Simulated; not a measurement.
# TePd under changes of volume

One of the cells (21.171 Å³/atom); the others are scaled copies at fixed shape and fractional positions:

```
Te Pd
1.0
     4.15210    0.00000    0.00000
    -2.07605    3.59582    0.00000
     0.00000    0.00000    5.67190
Te Pd
2 2
Direct
  0.66667 0.33333 0.75000
  0.33333 0.66667 0.25000
  0.00000 0.00000 0.50000
  0.00000 0.00000 0.00000
```

```yaml
Program: an electronic-structure code
Functional: r2SCAN
Potentials_or_basis: all-electron LAPW, scalar-relativistic
Cutoff: 237 eV (chosen from the basis error)
Basis_error_allowed: 0.002 eV/atom
k_mesh: 7 × 7 × 5
Occupations: fermi-dirac, width 0.05 eV
Spin: no spin polarisation
```

```tsv
volume (Å³/atom)	energy over the lowest point (meV/atom)	pressure (GPa)
19.900	?	?
20.324	34.76	8.5
20.747	16.26	5.6
21.171	4.95	3.0
21.594	0.00	0.8
22.018	0.71	-1.2
22.441	6.42	-3.0
```

Question: What does the run at 19.900 Å³/atom give?

Answer: Energy over the lowest point 61.35 meV/atom; pressure 11.7 GPa.

Worked out: A Birch-Murnaghan fit of order 3 (a polynomial in V^(-2/3)) to the other rows has its minimum at 21.75 Å³/atom with B0 = V·E''(V) = 105 GPa and B' = 5.2 at fixed shape and positions, which overstates the stiffness. It gives 61.42 meV/atom at 19.900 Å³/atom, against the run's 61.35, and -dE/dV = 11.7 GPa, against 11.7.

Energies are extrapolated to zero smearing.

The runs don't all hold the same shells in valence.

Cost: 7 timed runs behind this (r2SCAN single point; inputs of 4 atoms) needed 16 to 20 s of wall time each (median 17 s), on 2 threads of Arm Neoverse V1. Launch command: `dft run input.yaml --threads 2 --pin off --max-ram 6144MiB --backend cpu --events-out ev --progress --plain --runs-dir out`. The hosts were shared, and the program was a development build.
